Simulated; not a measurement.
# Exchange couplings of GdP (Fm-3m)

Geometry: a structure from the Materials Project, repeated to hold the magnetic orders; nothing is relaxed.

Functional, mesh and filling: PBE, 9×9×9 k mesh, Fermi–Dirac smearing of 0.05 eV. PAW means the program on its default frozen-core files. Site moments are integrated in spheres about the atoms.

The run was typed so:

```yaml
crystal:
  lattice:
    - [0.0, 2.8699375197, 2.8699375197]
    - [-2.8699375197, 2.8699375197, 0.0]
    - [-2.8699375197, -2.8699375197, 5.7398750394]
  atoms:
    - { symbol: Gd, position: [0.0, 0.0, 0.0], spin: 6.9 }
    - { symbol: Gd, position: [0.0, 0.5, 0.5], spin: -6.9 }
    - { symbol: P, position: [0.5, 0.25, 0.75] }
    - { symbol: P, position: [0.5, 0.75, 0.25] }
magnetization:
  spin_polarized: true
kpoints:
  mp_grid: { grid: [9, 9, 9] }
scf:
  occupations: { method: fermi_dirac, width: 0.05 }
  lower_state_search: "off"
hamiltonian:
  xc: pbe
  pseudopotentials: { kind: paw }
output:
  eigenvalues: false
  eigenstates:
    nscf_kmesh: { grid: [9, 9, 9] }
    top_band: c66
    exchange_couplings: { magnetic: [{ species: Gd }] }
```

Command: `dft run input.yaml --threads 2 --pin off --max-ram 6144MiB --backend cpu --events-out ev --progress --plain --runs-dir out`

Site moments (μB): Gd1 6.93, Gd2 -6.93, P3 0.00, P4 0.00. Cell moment 0.00 μB.

Couplings come from the force theorem (directions of the magnetic atoms constrained, all else relaxed) on a 9×9×9 mesh, with E = −Σ J e_i·e_j over ordered pairs of unit vectors, so positive J favours parallel moments.

| pair | count | J PAW (meV) |
| --- | --- | --- |
| Gd1–Gd at 4.06 Å, set 1 | 6 | +0.34 |
| Gd1–Gd at 4.06 Å, set 2 | 6 | +0.32 |
| Gd1–Gd at 5.74 Å | 6 | -0.01 |
| Gd1–Gd at 7.03 Å, set 1 | 6 | +0.01 |
| Gd1–Gd at 7.03 Å, set 2 | 18 | 0.00 |
| Gd1–Gd at 8.12 Å | 12 | +0.08 |
| Gd1–Gd at 9.08 Å | 24 | +0.03 |
| Gd1–Gd at 9.94 Å | 8 | +0.01 |
| Gd1–Gd at 10.74 Å | 48 | 0.00 |
| Gd1–Gd at 11.48 Å | 6 | +0.02 |
| Gd1–Gd at 12.18 Å, set 1 | 12 | +0.01 |
| Gd1–Gd at 12.18 Å, set 2 | 24 | 0.00 |

Pairs at one distance with different couplings are listed as sets.

The program reports that this state isn't the lowest of its own couplings. The gain of the softest rotation is smaller than what its band sum leaves out of a whole turn, though, so more bands could change its sign.

The couplings come from one mesh, and their convergence in k wasn't tested.

Without U a semilocal functional puts the f levels too near the Fermi level, which can change moments and the order of magnetic states; site and cell moments are spin moments. The runs typed with the search for lower states off end where their start leads. Spin–orbit coupling is left out although heavy atoms are present. With open f shells a run can end in a state that isn't the lowest. None of this fixes the real material's magnetic order: only patterns that fit the cell were computed, at zero temperature, with a functional that can overstate moments.

Run time: a run of the calculation behind this (4 atoms in its input) needed 20 min of wall time on 2 threads of Intel Xeon Platinum 8259CL (Skylake/Cascade Lake), with a peak memory of 3.3 GiB. The host was shared, so the time is rough. The program was a development build.
